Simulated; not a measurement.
YSb:

```
Sb Y
1.0
     0.00000    3.09500    3.09500
     3.09500    0.00000    3.09500
     3.09500    3.09500    0.00000
Sb Y
1 1
Direct
  0.00000 0.00000 0.00000
  0.50000 0.50000 0.50000
```

```yaml
Program: an electronic-structure code
Task: relaxation of cell and atoms
Functional: PBE
Dispersion: D4
Potentials_or_basis: built-in PAW
Cutoff: "420 eV (not typed: the program's choice for these potentials)"
k_mesh: 8 × 8 × 8
Occupations: fermi-dirac, width 0.05 eV
Spin: no spin polarisation
```

At the start: volume 29.65 Å³/atom.

Problem. Where does the relaxation end?

Solution. It ends after 5 steps and the volume is 28.86 Å³/atom (-2.7 %); space group Fm-3m (No. 225, to 0.05 Å).

The path:
```
step  energy change (eV)  largest force (eV/Å)  volume (Å³)
   1              0.0000                0.0000        59.29
   2             -0.0034                0.0000        56.51
   3             -0.0085                0.0000        57.77
   4             -0.0085                0.0000        57.72
   5             -0.0084                0.0000        57.72
```

Final structure:
```
CELL_PARAMETERS angstrom
0.00000 3.06733 3.06733
3.06733 0.00000 3.06733
3.06733 3.06733 0.00000
ATOMIC_POSITIONS crystal
Sb 0.00000 0.00000 0.00000
Y 0.50000 0.50000 0.50000
```

Caveat: the plane-wave basis is chosen anew once the cell has moved, so the energies of steps on either side of that aren't comparable.

Cost: the PBE+D4 cell relaxation behind this (2 atoms in its input) took 1.4 s on 2 threads of AMD EPYC 9R45 (Zen 5), with a peak memory of 0.4 GiB. The command was `dft run input.yaml --threads 2 --pin off --max-ram 5632MiB --backend cpu --events-out ev --progress --plain --runs-dir out`. The host was shared, so the time is rough. The program was a development build.
